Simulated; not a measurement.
**CaNi2 under changes of volume**

One of the cells (15.073 Å³/atom); the others are scaled copies at fixed shape and fractional positions:

```xyz
6
Lattice="0.0000 3.5627 3.5627 3.5627 0.0000 3.5627 3.5627 3.5627 0.0000" Properties=species:S:1:pos:R:3 pbc="T T T"
Ni    2.6720    2.6720    0.8907
Ni    2.6720    0.8907    2.6720
Ni    0.8907    2.6720    2.6720
Ni    0.8907    0.8907    0.8907
Ca    5.3440    5.3440    5.3440
Ca    3.5627    3.5627    3.5627
```

The cell is a database's computed one.

| Quantity | Value |
| --- | --- |
| Program | unnamed code |
| Functional | PBEsol |
| Dispersion | D3(BJ) |
| Potentials or basis | built-in PAW |
| Cutoff | 420 eV (not typed: the program's choice for these potentials) |
| k mesh | 7 × 7 × 7 |
| Occupations | fermi-dirac, width 0.05 eV |
| Spin | collinear spin, ferromagnetic start |
| Starting moments | [1.0, 1.0, 1.0, 1.0, 0.0, 0.0] μB |

```tsv
volume (Å³/atom)	energy over the lowest point (meV/atom)	pressure (GPa)
14.169	0.00	-0.8
14.470	3.77	-3.1
14.772	11.58	-5.1
15.073	22.98	-6.9
15.375	37.57	-8.5
15.676	?	?
15.978	74.95	-11.2
```

Task: What does the run at 15.676 Å³/atom give?

Result: Energy over the lowest point 55.00 meV/atom; pressure -9.9 GPa.

Worked out: A Birch-Murnaghan fit of order 3 (a polynomial in V^(-2/3)) to the other rows has its minimum at 14.06 Å³/atom, just outside them, with B0 = V·E''(V) = 117 GPa and B' = 4.5. It gives 54.97 meV/atom at 15.676 Å³/atom, against the run's 55.00, and -dE/dV = -10.0 GPa, against -9.9.

Energies are extrapolated to zero smearing.

Caveats: pairwise dispersion overbinds metals, which lowers pressure and volume; the PAW data sets come from PBE, with cores solved anew for the run's functional, which leaves a small shift of forces and pressure; the starting moments weren't kept.

Timing: 7 timed runs behind this (PBEsol+D3(BJ) single point; inputs of 6 atoms) took 6.6 to 9.5 s of wall time each (median 7.8 s), on 2 threads of Intel Xeon 6975P-C (Granite Rapids). Launch command: `dft run input.yaml --threads 2 --pin off --max-ram 5120MiB --backend cpu --events-out ev --progress --plain --runs-dir out`. The hosts were shared, and the program was a development build.
